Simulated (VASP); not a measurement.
# LuH2 (Fm-3m) in VASP: single point with PBE

Aim: the single point of LuH2 with PBE.

Everything below comes from runs of VASP 6.6.1. Logs are shortened: lines on timing, memory, paths and dates and some standing lists are left out, and cuts for length are marked.

## Step 1: The structure

The structure is cubic, space group Fm-3m (No. 225). Conventional cell: a = 5.033 Å, b = 5.033 Å, c = 5.033 Å, α = 90.00°, β = 90.00°, γ = 90.00°. Lu (site symmetry m-3m) has 8 H at 2.18 Å as nearest neighbours. H (site symmetry -43m) is surrounded by 4 Lu at 2.18 Å.

## Step 2: Single point, PBE

Contents of INCAR:

```
SYSTEM = LuH2
PREC = Accurate
ENCUT = 520
EDIFF = 1E-7
ISMEAR = 0
SIGMA = 0.1
LREAL = .False.
LASPH = .True.
NELM = 100
ALGO = Normal
ISIF = 2
LWAVE = .False.
LCHARG = .True.
GGA = PE
LELF = .True.
LVHAR = .True.
NBANDS = 20
```

Contents of KPOINTS:

```
Automatic mesh
0
Gamma
  6 6 6
  0 0 0
```

Contents of POSCAR:

```
LuH2
1.0
    0.0000000000      2.5165000000      2.5165000000
    2.5165000000      0.0000000000      2.5165000000
    2.5165000000      2.5165000000      0.0000000000
Lu H
1 2
Direct
    0.0000000000      0.0000000000      0.0000000000
    0.2500000000      0.2500000000      0.2500000000
    0.7500000000      0.7500000000      0.7500000000
```

Potentials or basis: VASP PAW PBE potentials, release 64 (Lu, H).

On the command line:

```
$ cat potpaw_PBE.64/Lu/POTCAR potpaw_PBE.64/H/POTCAR > POTCAR
$ mpirun -np 1 vasp_std > vasp.out
```

OUTCAR:

```text
SYSTEM = LuH2
   PREC = Accurate
   ENCUT = 520
   EDIFF = 1E-7
   ISMEAR = 0
   LREAL = .False.
   LASPH = .True.
   NELM = 100
   ISIF = 2
   GGA = PE

 ion  position               nearest neighbor table
   1  0.000  0.000  0.000-   3 2.18   3 2.18   3 2.18   2 2.18   2 2.18   2 2.18   3 2.18   2 2.18

   2  0.250  0.250  0.250-   1 2.18   1 2.18   1 2.18   1 2.18
   3  0.750  0.750  0.750-   1 2.18   1 2.18   1 2.18   1 2.18

  LATTYP: Found a face centered cubic cell.
 ALAT       =     5.0330000000

  Lattice vectors:

 A1 = (   0.0000000000,   2.5165000000,   2.5165000000)
 A2 = (   2.5165000000,   0.0000000000,   2.5165000000)
 A3 = (   2.5165000000,   2.5165000000,   0.0000000000)

Analysis of symmetry for initial positions (statically):
=====================================================================
 Subroutine PRICEL returns:
 Original cell was already a primitive cell.

 Routine SETGRP: Setting up the symmetry group for a
 face centered cubic supercell.

 Subroutine GETGRP returns: Found 48 space group operations
 (whereof 48 operations were pure point group operations)
 out of a pool of 48 trial point group operations.

The static configuration has the point symmetry O_h .

Analysis of symmetry for dynamics (positions and initial velocities):
=====================================================================
 Subroutine PRICEL returns:
 Original cell was already a primitive cell.

 Routine SETGRP: Setting up the symmetry group for a
 face centered cubic supercell.

 Subroutine GETGRP returns: Found 48 space group operations
 (whereof 48 operations were pure point group operations)
 out of a pool of 48 trial point group operations.

The dynamic configuration has the point symmetry O_h .

 Subroutine INISYM returns: Found 48 space group operations
 (whereof 48 operations are pure point group operations),
 and found     1 'primitive' translations

----------------------------------------------------------------------------------------

                                     Primitive cell

  volume of cell :      31.8728

  direct lattice vectors                    reciprocal lattice vectors
     0.000000000  2.516500000  2.516500000    -0.198688655  0.198688655  0.198688655
     2.516500000  0.000000000  2.516500000     0.198688655 -0.198688655  0.198688655
     2.516500000  2.516500000  0.000000000     0.198688655  0.198688655 -0.198688655

  length of vectors
     3.558868430  3.558868430  3.558868430     0.344138845  0.344138845  0.344138845

  position of ions in fractional coordinates (direct lattice)
     0.000000000  0.000000000  0.000000000
     0.250000000  0.250000000  0.250000000
     0.750000000  0.750000000  0.750000000

  ion indices of the primitive-cell ions
   primitive index   ion index
                 1           1
                 2           2
                 3           3

----------------------------------------------------------------------------------------

 KPOINTS: Automatic mesh

Automatic generation of k-mesh.
 Grid dimensions read from file:
 generate k-points for:    6    6    6

 Generating k-lattice:

  Cartesian coordinates                     Fractional coordinates (reciprocal lattice)
    -0.033114776  0.033114776  0.033114776     0.166666667  0.000000000  0.000000000
     0.033114776 -0.033114776  0.033114776     0.000000000  0.166666667  0.000000000
     0.033114776  0.033114776 -0.033114776     0.000000000  0.000000000  0.166666667

  Length of vectors
     0.057356474  0.057356474  0.057356474

  Shift w.r.t. Gamma in fractional coordinates (k-lattice)
     0.000000000  0.000000000  0.000000000

 Subroutine IBZKPT returns following result:
 ===========================================

 Found     16 irreducible k-points:

 Following reciprocal coordinates:
            Coordinates               Weight
  0.000000  0.000000  0.000000      1.000000
  0.166667  0.000000  0.000000      8.000000
  0.333333  0.000000  0.000000      8.000000
  0.500000  0.000000  0.000000      4.000000
  0.166667  0.166667  0.000000      6.000000
  0.333333  0.166667  0.000000     24.000000
[... 8 lines left out ...]
 -0.333333  0.333333  0.166667     24.000000
 -0.333333  0.500000  0.166667     12.000000
   k-points           NKPTS =     16   k-points in BZ     NKDIM =     16   number of bands    NBANDS=     20
   number of dos      NEDOS =    301   number of ions     NIONS =      3
   total plane-waves  NPLWV =  21952
   dimension x,y,z NGX =    28 NGY =   28 NGZ =   28
   dimension x,y,z NGXF=    56 NGYF=   56 NGZF=   56
   ions per type =               1   2
   NGX,Y,Z   is equivalent  to a cutoff of  13.08, 13.08, 13.08 a.u.
   NGXF,Y,Z  is equivalent  to a cutoff of  26.16, 26.16, 26.16 a.u.
 SYSTEM =  LuH2
   PREC   = accura    normal or accurate (medium, high low for compatibility)
   ISTART =      0    job   : 0-new  1-cont  2-samecut
   ICHARG =      2    charge: 1-file 2-atom 10-const
   ISPIN  =      1    spin polarized calculation?
   LNONCOLLINEAR =      F non collinear calculations
   LSORBIT =      F    spin-orbit coupling
   LASPH  =      T    aspherical Exc in radial PAW
   ENCUT  =  520.0 eV  38.22 Ry    6.18 a.u.   6.62  6.62  6.62*2*pi/ulx,y,z
   NELM   =    100;   NELMIN=  2; NELMDL= -5     # of ELM steps
   EDIFF  = 0.1E-06   stopping-criterion for ELM
   LREAL  =      F    real-space projection
   EDIFFG = 0.1E-05   stopping-criterion for IOM
   NSW    =      0    number of steps for IOM
   IBRION =     -1    ionic relax: 0-MD 1-quasi-New 2-CG
   NFREE  =      0    steps in history (QN), initial steepest desc. (CG)
   ISIF   =      2    stress and relaxation
   ISYM   =      2    0-nonsym 1-usesym 2-fastsym
   POTIM  = 0.5000    time-step for ionic-motion
   TEBEG  =    0.0;   TEEND  =   0.0 temperature during run
   PSTRESS=    0.0 pullay stress
   NELECT =      27.0000    total number of electrons
   NUPDOWN=      -1.0000    fix difference up-down
   EMIN   =  10.00;   EMAX   =-10.00  energy-range for DOS
   EFERMI =   0.00;   METHOD = LEGACY
   ISMEAR =     0;   SIGMA  =   0.10  broadening in eV -4-tet -1-fermi 0-gaus
   EFERMI_NEDOS =   21; number of points for ismear=-14 and -15
   IALGO  =     38    algorithm
   IMIX   =      4    mixing-type and parameters
     AMIX     =   0.40;   BMIX     =  1.00
     AMIX_MAG =   1.60;   BMIX_MAG =  1.00
  volume/ion in A,a.u.               =      10.62        71.70
  Fermi-wavevector in a.u.,A,eV,Ry     =   1.549016  2.927215 32.646494  2.399450
  Thomas-Fermi vector in A             =   2.653883
   LORBIT       =      0    0 simple, 1 ext, 2 COOP (PROOUT), +10 PAW based schemes
   GGA     = PE    functional components
   LHFCALC =     F    Hartree Fock is set to
   AEXX    =    0.0000 exact exchange contribution
   IVDW    =     0    specifies the selected vdW correction
   LEPSILON=     F    determine dielectric tensor
   LRPA    =     F    only Hartree local field effects (RPA)
 non-spin polarized calculation
 Gauss-broadening in eV      SIGMA  =   0.10
  energy-cutoff  :      520.00
  volume of cell :       31.87
 maximum number of plane-waves:       881
 NGX is ok and might be reduce to    28
   NGX = 13   NGY = 13   NGZ = 13

 number of electron      27.0000002 magnetization

 Free energy of the ion-electron system (eV)
  ---------------------------------------------------
  ext. energy  EPLUGINS =         0.00000000
  ---------------------------------------------------
  free energy    TOTEN  =       -13.25476555 eV

  energy without entropy =      -13.25153066  energy(sigma->0) =      -13.25314810

 E-fermi :   2.8657     XC(G=0): -11.0375

 val. band max:        2.4716330628   @ k =   0.5000   0.3333   0.1667
 cond. band min:       2.9470088816   @ k =   0.5000   0.1667   0.0000
 fundamental gap:      0.4753758187
 Fermi energy:         2.8656655553

 k-point     1 :       0.0000    0.0000    0.0000
  band No.  band energies     occupation
      1     -53.5076      2.00000
      2     -24.0226      2.00000
      3     -24.0226      2.00000
      4     -24.0226      2.00000
      5      -6.6251      2.00000
      6      -2.5763      2.00000
[... 12 lines left out ...]
     19      12.5696      0.00000
     20      15.0449      0.00000

 k-point     2 :       0.1667    0.0000    0.0000
  band No.  band energies     occupation
      1     -53.5022      2.00000
      2     -24.1361      2.00000
      3     -24.0366      2.00000
      4     -24.0366      2.00000
      5      -6.0105      2.00000
      6      -2.5800      2.00000
[... 12 lines left out ...]
     19      10.9524      0.00000
     20      15.3826      0.00000

 k-point     3 :       0.3333    0.0000    0.0000
  band No.  band energies     occupation
      1     -53.4915      2.00000
      2     -24.3542      2.00000
      3     -24.0643      2.00000
      4     -24.0643      2.00000
      5      -4.6547      2.00000
      6      -2.5792      2.00000
[... 12 lines left out ...]
     19      11.1945      0.00000
     20      11.8311      0.00000

 k-point     4 :       0.5000    0.0000    0.0000
  band No.  band energies     occupation
      1     -53.4861      2.00000
      2     -24.4590      2.00000
      3     -24.0782      2.00000
      4     -24.0782      2.00000
      5      -3.9677      2.00000
      6      -2.5607      2.00000
[... 12 lines left out ...]
     19       9.1382      0.00000
     20      13.8897      0.00000

 k-point     5 :       0.1667    0.1667    0.0000
  band No.  band energies     occupation
      1     -53.5004      2.00000
      2     -24.1369      2.00000
      3     -24.0594      2.00000
      4     -24.0594      2.00000
      5      -5.7887      2.00000
      6      -2.5825      2.00000
[... 12 lines left out ...]
     19      11.6260      0.00000
     20      15.4353      0.00000
[... 169 lines left out ...]
      6      -2.5255      2.00000
[... 12 lines left out ...]
     19       9.2366      0.00000
     20       9.8903      0.00000

 k-point    14 :       0.5000    0.3333    0.1667
  band No.  band energies     occupation
      1     -53.4843      2.00000
      2     -24.3532      2.00000
      3     -24.1956      2.00000
      4     -24.1135      2.00000
      5      -3.4047      2.00000
      6      -2.5877      2.00000
[... 12 lines left out ...]
     19      11.3829      0.00000
     20      12.4980      0.00000

 k-point    15 :      -0.3333    0.3333    0.1667
  band No.  band energies     occupation
      1     -53.4808      2.00000
      2     -24.3614      2.00000
      3     -24.2541      2.00000
      4     -24.1358      2.00000
      5      -2.8455      2.00000
      6      -2.5545      2.00000
[... 12 lines left out ...]
     19      11.3265      0.00000
     20      12.4028      0.00000

 k-point    16 :      -0.3333    0.5000    0.1667
  band No.  band energies     occupation
      1     -53.4790      2.00000
      2     -24.3810      2.00000
      3     -24.2404      2.00000
      4     -24.1716      2.00000
      5      -2.5898      2.00000
      6      -2.5334      2.00000
[... 12 lines left out ...]
     19       9.2759      0.00000
     20      12.9379      0.00000

------------------------ aborting loop because EDIFF is reached ----------------------------------------

  FORCE on cell =-STRESS in cart. coord.  units (eV):
  Direction    XX          YY          ZZ          XY          YZ          ZX
  --------------------------------------------------------------------------------------
  -------------------------------------------------------------------------------------
  Total       -0.0862825     -0.0862825     -0.0862825      0.0000000      0.0000000     -0.0000000
  in kB       -4.3372325     -4.3372325     -4.3372325      0.0000000      0.0000000     -0.0000000
  external PRESSURE =      -4.3372325 kB  Pullay stress =       0.0000000 kB

 VOLUME and BASIS-vectors are now :
 -----------------------------------------------------------------------------
  energy-cutoff  :      520.00
  volume of cell :       31.87
      direct lattice vectors                 reciprocal lattice vectors
     0.000000000  2.516500000  2.516500000    -0.198688655  0.198688655  0.198688655
     2.516500000  0.000000000  2.516500000     0.198688655 -0.198688655  0.198688655
     2.516500000  2.516500000  0.000000000     0.198688655  0.198688655 -0.198688655

 POSITION                                       TOTAL-FORCE (eV/Angst)
 -----------------------------------------------------------------------------------
      0.00000      0.00000      0.00000        -0.000000      0.000000      0.000000
      1.25825      1.25825      1.25825         0.000000      0.000000      0.000000
      3.77475      3.77475      3.77475        -0.000000     -0.000000     -0.000000
 -----------------------------------------------------------------------------------
    total drift:                               -0.000000     -0.000000      0.000000

  FREE ENERGIE OF THE ION-ELECTRON SYSTEM (eV)
  ---------------------------------------------------
  free  energy   TOTEN  =       -13.2547655497 eV

  energy  without entropy=      -13.2515306552  energy(sigma->0) =      -13.25314810
```

Run time: 19 s. Hardware: 1 thread of Intel Xeon Platinum 8488C (Sapphire Rapids), shared host; peak memory 0.17 GiB.

What came out:

| Quantity | Value |
| --- | --- |
| Free energy | -13.2548 eV |
| Pressure | -0.4 GPa |
| Band gap on the k mesh | none (metal or under the smearing width) |

Caveat: the k mesh is coarse (spacing up to 0.36 Å⁻¹), so the values aren't converged.
